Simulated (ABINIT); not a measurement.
## MgZnO2: single point with PBE

The system is MgZnO2.

```
Zn Mg O
1.0
     3.30570    0.00000    0.00000
    -1.65285    2.86282    0.00000
     0.00000    0.00000    5.20910
Zn Mg O
1 1 2
Cartesian
  1.6529 0.9543 0.0166
  0.0000 1.9085 2.5876
  1.6529 0.9543 2.0281
  0.0000 1.9085 4.5982
```

The cell comes from a database or a generator and needn't be the stable form of this composition.

```
Program             : ABINIT 10.8.3 (patched build)
Task                : single point
Functional          : PBE
Potentials or basis : PseudoDojo NC SR PBE v0.4.1 standard
Cutoff              : 1034 eV
k mesh              : 7 × 7 × 4
Occupations         : fermi-dirac, width 0.05 eV
Spin                : no spin polarisation
```

```yaml
Largest_force: 0.050 eV/Å
Band_gap_on_the_k_mesh: 1.77 eV, direct
Valence_electrons_inside_the_program's_atomic_spheres: Zn 18.13; Mg 8.40; O 6.25, 6.21
```

Forces in eV/Å, atoms in the order of the input:
```
Zn   0.000  0.000  0.029
Mg   0.000  0.000  0.003
O    0.000  0.000 -0.050
O    0.000  0.000  0.017
```

Levels at points of the mesh, in eV from the valence-band top:
```csv
k point,band 19,band 20,band 21,band 22,band 23,band 24
"(0.00, 0.00, 0.00)",-0.18,0.00,0.00,1.77,6.71,8.83
"(0.00, 0.00, 0.50)",-1.10,-0.05,-0.05,3.84,4.97,11.16
```

Run time: 3.7 min on 1 thread of Arm Neoverse N1, with other jobs on the host, peak memory 0.11 GiB.

 As with any semilocal functional, this PBE gap is likely too small.
